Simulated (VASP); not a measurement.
# NiO2 (C2/m) in VASP: a series of runs, part 2 of 2

VASP 6.6.1. The steps go on from the part before.

## 3. Single point, PBEsol+U, collinear spin, antiferromagnetic start

Input file INCAR:

```
PREC = Accurate
ENCUT = 520
EDIFF = 1E-7
ISMEAR = 0
SIGMA = 0.05
LREAL = False
LASPH = True
NELM = 120
ALGO = Normal
ISIF = 2
LWAVE = False
LCHARG = False
ISPIN = 2
MAGMOM = 1 -1 0 0 0 0
LORBIT = 11
LMAXMIX = 4
LDAU = True
LDAUTYPE = 2
LDAUL = 2 -1
LDAUU = 5.5 0
LDAUJ = 0 0
LDAUPRINT = 1
GGA = PS
NBANDS = 35
```

Input file KPOINTS:

```
regular mesh
0
Gamma
  9 9 5
```

Input file POSCAR:

```
NiO2
1.0
    0.8303798500     -1.4070497400      4.5253091800
    0.8303798500      1.4070497400      4.5253091800
   -3.2146394200      0.0000000000      9.0506183600
Ni O
2 4
Direct
    0.0000000000      0.0000000000      0.0000000000
    0.0000000000      0.0000000000      0.5000000000
    0.7380000000      0.7380000000      0.3775000000
    0.2620000000      0.2620000000      0.1225000000
    0.7380000000      0.7380000000      0.8775000000
    0.2620000000      0.2620000000      0.6225000000
```

Potentials or basis: VASP PAW PBE potentials, release 64 (Ni, O).

The run is started by

```console
cat potpaw_PBE.64/Ni/POTCAR potpaw_PBE.64/O/POTCAR > POTCAR
mpirun -np 1 vasp_std > vasp.out
```

OUTCAR:

```text
PREC = Accurate
   ENCUT = 520
   EDIFF = 1E-7
   ISMEAR = 0
   LREAL = False
   LASPH = True
   NELM = 120
   ISIF = 2
   ISPIN = 2
   LORBIT = 11
   GGA = PS

 ion  position               nearest neighbor table
   1  0.000  0.000  0.000-   5 1.92   5 1.92   4 1.92   4 1.92   3 1.95   6 1.95   2 2.81   2 2.81
                             2 2.81   2 2.81
   2  0.000  0.000  0.500-   3 1.92   3 1.92   6 1.92   6 1.92   4 1.95   5 1.95   1 2.81   1 2.81
                             1 2.81   1 2.81
   3  0.738  0.738  0.377-   2 1.92   2 1.92   1 1.95
   4  0.262  0.262  0.123-   1 1.92   1 1.92   2 1.95
   5  0.738  0.738  0.877-   1 1.92   1 1.92   2 1.95
   6  0.262  0.262  0.623-   2 1.92   2 1.92   1 1.95
[... 9 lines left out ...]
 A1 = (   0.8303798500,  -1.4070497400,   4.5253091800)
 A2 = (   0.8303798500,   1.4070497400,   4.5253091800)
 A3 = (  -4.8753991200,  -0.0000000000,   0.0000000000)

Analysis of symmetry for initial positions (statically):
=====================================================================
 Subroutine PRICEL returns following result:

  LATTYP: Found a base centered monoclinic cell.
 ALAT       =     4.8753991200
 B/A-ratio  =     0.5772039193
 C/A-ratio  =     0.9850025755
 COS(beta)  =    -0.3346992427
[... 12 lines left out ...]
 Subroutine GETGRP returns: Found  4 space group operations
 (whereof  4 operations were pure point group operations)
 out of a pool of  4 trial point group operations.

The static configuration has the point symmetry C_2h.

Analysis of symmetry for dynamics (positions and initial velocities):
=====================================================================
 Subroutine PRICEL returns following result:

  LATTYP: Found a base centered monoclinic cell.
 ALAT       =     4.8753991200
 B/A-ratio  =     0.5772039193
 C/A-ratio  =     0.9850025755
 COS(beta)  =    -0.3346992427
[... 12 lines left out ...]
 Subroutine GETGRP returns: Found  4 space group operations
 (whereof  4 operations were pure point group operations)
 out of a pool of  4 trial point group operations.

The dynamic configuration has the point symmetry C_2h.

Analysis of structural, dynamic, and magnetic symmetry:
=====================================================================
 Subroutine PRICEL returns following result:

  LATTYP: Found a base centered monoclinic cell.
 ALAT       =     4.8753991200
 B/A-ratio  =     0.5772039193
 C/A-ratio  =     0.9850025755
 COS(beta)  =    -0.3346992427
[... 12 lines left out ...]
 Subroutine GETGRP returns: Found  4 space group operations
 (whereof  4 operations were pure point group operations)
 out of a pool of  4 trial point group operations.

The overall configuration has the point symmetry C_2h.

 Subroutine INISYM returns: Found  4 space group operations
 (whereof  4 operations are pure point group operations),
 and found     2 'primitive' translations

----------------------------------------------------------------------------------------
[... 182 lines left out ...]
  0.0000 -0.0000  0.0015  0.1876  0.8484

spin component  2

  0.8563 -0.1839  0.0000 -0.0000  0.0000
 -0.1839  0.7311  0.0000 -0.0000 -0.0000
  0.0000  0.0000  0.9857 -0.0013  0.0015
 -0.0000 -0.0000 -0.0013  0.7366  0.1876
  0.0000 -0.0000  0.0015  0.1876  0.8484

 occupancies and eigenvectors

  o =  0.5967  v =  0.0000  0.0000 -0.0051 -0.8017  0.5977  0.0000  0.0000  0.0000  0.0000  0.0000      0.0000  0.0000  0.0000  0.0000  0.0000  0.0000  0.0000  0.0000  0.0000  0.0000
  o =  0.5967  v =  0.0000  0.0000  0.0000  0.0000  0.0000  0.0000  0.0000 -0.0051 -0.8017  0.5977      0.0000  0.0000  0.0000  0.0000  0.0000  0.0000  0.0000  0.0000  0.0000  0.0000
  o =  0.5993  v =  0.5822  0.8131 -0.0000  0.0000 -0.0000  0.0000  0.0000  0.0000  0.0000  0.0000      0.0000  0.0000  0.0000  0.0000  0.0000  0.0000  0.0000  0.0000  0.0000  0.0000
  o =  0.5994  v =  0.0000  0.0000  0.0000  0.0000  0.0000  0.5822  0.8131 -0.0000  0.0000 -0.0000      0.0000  0.0000  0.0000  0.0000  0.0000  0.0000  0.0000  0.0000  0.0000  0.0000
  o =  0.9856  v =  0.0000  0.0000  0.9873 -0.0990 -0.1244  0.0000  0.0000  0.0000  0.0000  0.0000      0.0000  0.0000  0.0000  0.0000  0.0000  0.0000  0.0000  0.0000  0.0000  0.0000
  o =  0.9856  v =  0.0000  0.0000  0.0000  0.0000  0.0000  0.0000  0.0000  0.9873 -0.0989 -0.1243      0.0000  0.0000  0.0000  0.0000  0.0000  0.0000  0.0000  0.0000  0.0000  0.0000
  o =  0.9880  v = -0.8131  0.5822 -0.0000  0.0000 -0.0000  0.0000  0.0000  0.0000  0.0000  0.0000      0.0000  0.0000  0.0000  0.0000  0.0000  0.0000  0.0000  0.0000  0.0000  0.0000
  o =  0.9880  v =  0.0000  0.0000  0.0000  0.0000  0.0000 -0.8131  0.5822 -0.0000  0.0000 -0.0000      0.0000  0.0000  0.0000  0.0000  0.0000  0.0000  0.0000  0.0000  0.0000  0.0000
  o =  0.9883  v =  0.0000  0.0000  0.0000  0.0000  0.0000  0.0000 -0.0000 -0.1588 -0.5895 -0.7920      0.0000  0.0000  0.0000  0.0000  0.0000  0.0000  0.0000  0.0000  0.0000  0.0000
  o =  0.9883  v =  0.0000 -0.0000 -0.1589 -0.5895 -0.7920  0.0000  0.0000  0.0000  0.0000  0.0000      0.0000  0.0000  0.0000  0.0000  0.0000  0.0000  0.0000  0.0000  0.0000  0.0000

 number of electron      43.9999993 magnetization       0.0000000

 Free energy of the ion-electron system (eV)
  ---------------------------------------------------
  ext. energy  EPLUGINS =         0.00000000
  ---------------------------------------------------
  free energy    TOTEN  =       -30.90076885 eV

  energy without entropy =      -30.90076885  energy(sigma->0) =      -30.90076885

 E-fermi :   2.4909     XC(G=0): -11.2694

 val. band max:        2.1745104820   @ k =   0.0000   0.0000   0.2000
 cond. band min:       3.0966125136   @ k =   0.2222   0.2222   0.0000
 fundamental gap:      0.9221020316
 Fermi energy:         2.4909051634

 spin component 1

 k-point     1 :       0.0000    0.0000    0.0000
  band No.  band energies     occupation
      1     -16.3293      1.00000
      2     -14.6844      1.00000
      3     -14.5031      1.00000
      4     -14.3478      1.00000
      5      -4.0397      1.00000
      6      -3.9265      1.00000
[... 1769 lines left out ...]
     33      18.1538      0.00000
     34      18.7983      0.00000

 [... further k-points ...]

 [bands above 34 left out]

------------------------ aborting loop because EDIFF is reached ----------------------------------------

  FORCE on cell =-STRESS in cart. coord.  units (eV):
  Direction    XX          YY          ZZ          XY          YZ          ZX
  --------------------------------------------------------------------------------------
  -------------------------------------------------------------------------------------
  Total       -8.9423914     -8.4792199     -9.1169698      0.0000000      0.0000000      0.8894259
  in kB     -230.7631089   -218.8107246   -235.2681960      0.0000000      0.0000000     22.9521039
  external PRESSURE =    -228.2806765 kB  Pullay stress =       0.0000000 kB

 VOLUME and BASIS-vectors are now :
 -----------------------------------------------------------------------------
  energy-cutoff  :      520.00
  volume of cell :       62.09
      direct lattice vectors                 reciprocal lattice vectors
     0.830379850 -1.407049740  4.525309180     0.205111412 -0.355353465  0.072852396
     0.830379850  1.407049740  4.525309180     0.205111412  0.355353465  0.072852396
    -3.214639420  0.000000000  9.050618360    -0.205111412  0.000000000  0.037637292

 POSITION                                       TOTAL-FORCE (eV/Angst)
 -----------------------------------------------------------------------------------
      0.00000      0.00000      0.00000         0.000000     -0.000000      0.000000
     -1.60732      0.00000      4.52531        -0.000000      0.000000     -0.000000
      0.01211      0.00000     10.09596         0.217673     -0.000000     -2.331940
      0.04133      0.00000      3.47996        -0.217673     -0.000000      2.331940
     -1.59521      0.00000     14.62127         0.217673     -0.000000     -2.331940
     -1.56599      0.00000      8.00527        -0.217673     -0.000000      2.331940
 -----------------------------------------------------------------------------------
    total drift:                                0.000000      0.000000     -0.000000

  FREE ENERGIE OF THE ION-ELECTRON SYSTEM (eV)
  ---------------------------------------------------
  free  energy   TOTEN  =       -30.9007688545 eV

  energy  without entropy=      -30.9007688545  energy(sigma->0) =      -30.90076885

 total charge

# of ion       s       p       d       tot
------------------------------------------
    1        0.456   0.684   8.283   9.422
    2        0.456   0.684   8.283   9.422
    3        1.592   3.240   0.000   4.832
    4        1.592   3.240   0.000   4.832
    5        1.592   3.240   0.000   4.832
    6        1.592   3.240   0.000   4.832
--------------------------------------------------
tot          7.279  14.329  16.566  38.174

 magnetization (x)

# of ion       s       p       d       tot
------------------------------------------
    1        0.000   0.000   0.000   0.000
    2       -0.000  -0.000  -0.000  -0.000
    3       -0.000   0.000   0.000   0.000
    4        0.000  -0.000   0.000  -0.000
    5        0.000  -0.000   0.000  -0.000
    6       -0.000   0.000   0.000   0.000
--------------------------------------------------
tot          0.000   0.000   0.000   0.000
```

Wall time 24 min (1 thread of Intel Xeon Platinum 8259CL at 2.50GHz (Skylake/Cascade Lake), shared host); peak memory 0.59 GiB.

What came out:

```yaml
Free_energy: -30.9008 eV
Pressure: -22.8 GPa
Largest_force: 2.342 eV/Å
Band_gap_on_the_k_mesh: 0.92 eV
Net_moment: 0.00 μB per cell
Valence_electrons_inside_the_program's_atomic_spheres: Ni 9.42; O 4.83
```

Forces in eV/Å, atoms in the order of the input:
```
Ni   0.000  0.000  0.000
Ni   0.000  0.000  0.000
O    0.218  0.000 -2.332
O   -0.218  0.000  2.332
O    0.218  0.000 -2.332
O   -0.218  0.000  2.332
```

Stress tensor (GPa, compression positive):
```
-23.08   0.00   2.30
  0.00 -21.88   0.00
  2.30   0.00 -23.53
```

Eigenvalues of the final occupation matrices:
```
    site  spin  trace               eigenvalues
site 1 d     1   4.16  0.60 0.60 0.99 0.99 0.99
site 1 d     2   4.16  0.60 0.60 0.99 0.99 0.99
site 2 d     1   4.16  0.60 0.60 0.99 0.99 0.99
site 2 d     2   4.16  0.60 0.60 0.99 0.99 0.99
```

Caveat: the PAW data sets were made with another functional, which shifts forces and pressure a little; an odd mesh through Γ misses points on the zone boundary, where band edges often lie.
